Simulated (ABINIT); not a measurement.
# BiO (R3m) in ABINIT: single point with PBE

Aim: the single point of BiO with PBE.

Everything below comes from runs of ABINIT 10.8.3 (patched build). Logs are shortened: lines on timing, memory, paths and dates and some standing lists are left out, and cuts for length are marked. The log counts tension as positive stress, the text compression.

**1. The structure**

Symmetry: R3m, No. 160, trigonal system. The conventional cell has a = 4.000 Å, b = 4.000 Å, c = 9.367 Å, α = 90.00°, β = 90.00°, γ = 120.00°. Around Bi (site symmetry 3m) lie 4 O at 2.41 to 2.44 Å. O (site symmetry 3m) is surrounded by 4 Bi at 2.41 to 2.44 Å.

The cell comes from a database or a generator and needn't be the stable form of this composition.

**2. Single point, PBE**

Contents of run.abi:

```
# Pseudopotentials
pp_dirpath "./"
pseudos "Bi.upf, O.upf"

# Structure
acell 3*1.0
rprim
     3.7792605227     2.1819570802     5.9003460906
    -3.7792605227     2.1819570802     5.9003460906
     0.0000000000    -4.3639141604     5.9003460906
ntypat 2
znucl 83 8
natom 2
typat 1 2
xcart
     0.0000000000     0.0000000000     0.1287219503
     0.0000000000     0.0000000000     4.7390635745

# Plane-wave basis
ecut 952.398519 eV

# k points
kptopt 1
ngkpt 6 6 6
nshiftk 1
shiftk 0.0 0.0 0.0

# Exchange and correlation
ixc 11

# Bands and occupations
nband 15
occopt 3
tsmear 0.00183747

# SCF cycle
nstep 100
tolvrs 1.0e-10

# Output
iomode 3
prtwf 0
prteig 0
prtebands 0
prtden 1
prtvha 1
prtvclmb 1
prtpot 1
prtelf 1
```

Potentials or basis: PseudoDojo NC SR PBE v0.4.1 standard.

The run is started by

```sh
abinit run.abi > log 2>&1
```

run.abo:

```text
.Version 10.8.3 of ABINIT
 Symmetries : space group R3 m (#160); Bravais hR (rhombohedral)
================================================================================
 Values of the parameters that define the memory need of the present run
     intxc =       0    ionmov =       0      iscf =       7    lmnmax =       6
     lnmax =       6     mgfft =      40  mpssoang =       3    mqgrid =    3001
     natom =       2  nloc_mem =       1    nspden =       1   nspinor =       1
    nsppol =       1      nsym =       6    n1xccc =    2501    ntypat =       2
    occopt =       3   xclevel =       2
       mpw =        2901          nfft =       64000          nkpt =          32
================================================================================
================================================================================

--------------------------------------------------------------------------------
------------- Echo of variables that govern the present computation ------------
--------------------------------------------------------------------------------
 -outvars: echo values of preprocessed input variables --------
            acell      1.0000000000E+00  1.0000000000E+00  1.0000000000E+00 Bohr
              amu      2.08980370E+02  1.59994000E+01
             ecut      3.50000000E+01 Hartree
              ixc          11
         kptrlatt        6    0    0      0    6    0      0    0    6
          kptrlen      4.40327368E+01
            natom           2
            nband          15
            ngfft          40      40      40
             nkpt          32
            nstep         100
             nsym           6
           ntypat           2
           occopt           3
        prtebands           0
           prteig           0
           prtelf           1
           prtpot           1
         prtvclmb           1
           prtvha           1
            prtwf           0
            rprim      3.7792605227E+00  2.1819570802E+00  5.9003460906E+00
                      -3.7792605227E+00  2.1819570802E+00  5.9003460906E+00
                       0.0000000000E+00 -4.3639141604E+00  5.9003460906E+00
          spgroup         160
           tolvrs      1.00000000E-10
           tsmear      1.83747000E-03 Hartree
            typat      1  2
           xangst     -3.5314910105E-19  1.0525921997E-18  6.8116722596E-02
                      -1.3254184677E-17  1.6790882451E-17  2.5078044429E+00
            xcart     -6.6735508259E-19  1.9891109798E-18  1.2872195030E-01
                      -2.5046779062E-17  3.1730169244E-17  4.7390635745E+00
             xred      7.2719999993E-03  7.2719999993E-03  7.2719999993E-03
                       2.6772800000E-01  2.6772800000E-01  2.6772800000E-01
            znucl       83.00000    8.00000

================================================================================

 chkinp: Checking input parameters for consistency.

================================================================================
[... 112 lines left out ...]
    2        2.00000          6.00141138
================================================================================

 ----iterations are completed or convergence reached----

 Mean square residual over all n,k,spin=   13.837E-08; max=  35.289E-06
 reduced coordinates (array xred) for    2 atoms
       0.007271999999      0.007271999999      0.007271999999
       0.267728000004      0.267728000004      0.267728000004
 rms dE/dt=  5.5162E-03; max dE/dt=  5.5074E-03; dE/dt below (all hartree)
    1      -0.005524952689     -0.005524952689     -0.005524952689
    2       0.005507365935      0.005507365935      0.005507365935

 cartesian coordinates (angstrom) at end:
    1     -0.00000000000000     0.00000000000000     0.06811672259554
    2     -0.00000000000000     0.00000000000000     2.50780444294459

 cartesian forces (hartree/bohr) at end:
    1      0.00000000000000     0.00000000000000     0.00093488741625
    2     -0.00000000000000    -0.00000000000000    -0.00093488741625
 frms,max,avg= 5.3975750E-04 9.3488742E-04   0.000E+00  0.000E+00  1.490E-06 h/b

 cartesian forces (eV/Angstrom) at end:
    1      0.00000000000000     0.00000000000000     0.04807384383380
    2     -0.00000000000000    -0.00000000000000    -0.04807384383380
 frms,max,avg= 2.7755447E-02 4.8073844E-02   0.000E+00  0.000E+00  7.664E-05 e/A
 length scales=  1.000000000000  1.000000000000  1.000000000000 bohr
              =  0.529177210544  0.529177210544  0.529177210544 angstroms
 Fermi (or HOMO) energy (hartree) =   0.20247   Average Vxc (hartree)=  -0.36781
 Eigenvalues (hartree) for nkpt=  32  k points:
 kpt#   1, nband= 15, wtk=  0.00463, kpt=  0.0000  0.0000  0.0000 (reduced coord)
  -0.67292   -0.67292   -0.67242   -0.67158   -0.67158   -0.51889   -0.17776    0.04205
   0.04205    0.05137    0.27991    0.27991    0.29076    0.39989    0.57211
      occupation numbers for kpt#   1
   2.00000    2.00000    2.00000    2.00000    2.00000    2.00000    2.00000    2.00000
   2.00000    2.00000    0.00000    0.00000    0.00000    0.00000    0.00000
 prteigrs : prtvol=0 or 1, do not print more k-points.

--- !EnergyTerms
iteration_state     : {dtset: 1, }
comment             : Components of total free energy in Hartree
kinetic             :  5.00737565462462E+01
hartree             :  2.19435902599475E+01
xc                  : -2.57859550414596E+01
Ewald energy        : -6.37006774538990E+01
psp_core            :  3.54246043013370E+00
local_psp           : -6.68328381548302E+01
non_local_psp       : -1.77842858144785E+01
internal            : -9.85439492283399E+01
'-kT*entropy'       : -3.84035434887477E-04
total_energy        : -9.85443332637748E+01
total_energy_eV     : -2.68152791479325E+03
band_energy         : -7.76652232883237E+00
...

 Cartesian components of stress tensor (hartree/bohr^3)
  sigma(1 1)= -8.88033525E-06  sigma(3 2)=  0.00000000E+00
  sigma(2 2)= -8.88033616E-06  sigma(3 1)=  0.00000000E+00
  sigma(3 3)= -7.32482669E-07  sigma(2 1)=  0.00000000E+00

-Cartesian components of stress tensor (GPa)         [Pressure=  1.8136E-01 GPa]
- sigma(1 1)= -2.61268483E-01  sigma(3 2)=  0.00000000E+00
- sigma(2 2)= -2.61268510E-01  sigma(3 1)=  0.00000000E+00
- sigma(3 3)= -2.15503841E-02  sigma(2 1)=  0.00000000E+00

== END DATASET(S) ==============================================================
================================================================================

 -outvars: echo values of variables after computation  --------
            acell      1.0000000000E+00  1.0000000000E+00  1.0000000000E+00 Bohr
           etotal     -9.8544333264E+01
            fcart      2.8822773984E-21  1.3949277445E-19  9.3488741625E-04
                      -2.8822773984E-21 -1.3949277445E-19 -9.3488741625E-04
            rprim      3.7792605227E+00  2.1819570802E+00  5.9003460906E+00
                      -3.7792605227E+00  2.1819570802E+00  5.9003460906E+00
                       0.0000000000E+00 -4.3639141604E+00  5.9003460906E+00
           strten     -8.8803352531E-06 -8.8803361582E-06 -7.3248266874E-07
                       0.0000000000E+00  0.0000000000E+00  0.0000000000E+00
           xangst     -3.5314910105E-19  1.0525921997E-18  6.8116722596E-02
                      -1.3254184677E-17  1.6790882451E-17  2.5078044429E+00
             xred      7.2719999993E-03  7.2719999993E-03  7.2719999993E-03
                       2.6772800000E-01  2.6772800000E-01  2.6772800000E-01
 Calculation completed.
```

Run time: 53 s. Hardware: 1 thread of Arm Neoverse V1, shared host; peak memory 0.09 GiB.

Results:

```yaml
Free_energy: -2681.5279 eV
Largest_force: 0.048 eV/Å
Band_gap_on_the_k_mesh: none (metal or under the smearing width)
Valence_electrons_inside_the_program's_atomic_spheres: Bi 10.68; O 6.00
```

Forces on the atoms (eV/Å):
```
Bi   0.000  0.000  0.048
O    0.000  0.000 -0.048
```

Caveat: the cutoff is too short for stress, so the log's stress isn't used; spin-orbit coupling is left out, which moves the levels of the heavy elements; an odd number of electrons without spin polarisation forces a metal; a magnetic or distorted state may lie lower.
